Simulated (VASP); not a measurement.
The system is LaSe.

```xyz
2
Lattice="0.0000 3.0300 3.0300 3.0300 0.0000 3.0300 3.0300 3.0300 0.0000" Properties=species:S:1:pos:R:3 pbc="T T T"
La    0.0000    0.0000    0.0000
Se    3.0300    3.0300    3.0300
```

- Program: VASP 6.6.1
- Task: relaxation of cell and atoms
- Functional: LDA
- Potentials or basis: VASP PAW LDA potentials, release 64 (La, Se)
- Cutoff: 600 eV
- k mesh: 10 × 10 × 10
- Occupations: methfessel-paxton, width 0.1 eV
- Spin: no spin polarisation

At the start: pressure -3.1 GPa; volume 27.82 Å³/atom.

Question: Where does the relaxation end?

Answer: Over 3 steps the energy falls by 11.0 meV/atom and the volume is 26.72 Å³/atom (-4.0 %); space group Fm-3m (No. 225, to 0.05 Å).

Step by step:
```tsv
step	energy change (eV)	largest force (eV/Å)	pressure (GPa)	volume (Å³)
1	0.0000	0.0000	-3.06	55.64
2	-0.0024	0.0000	3.33	51.47
3	-0.0220	0.0000	-0.03	53.43
```

Final structure:
```xyz
2
Lattice="0.0000 2.9894 2.9894 2.9894 0.0000 2.9894 2.9894 2.9894 0.0000" Properties=species:S:1:pos:R:3 pbc="T T T"
La    0.0000    0.0000    0.0000
Se    2.9894    2.9894    2.9894
```

Time and hardware: the LDA cell relaxation behind this (2 atoms in its input) took 41 s of wall time on one MPI rank of Intel Xeon 6975P-C (Granite Rapids). Command: `mpirun -np 1 vasp_std > vasp.out`. The host was shared, so the time is rough.
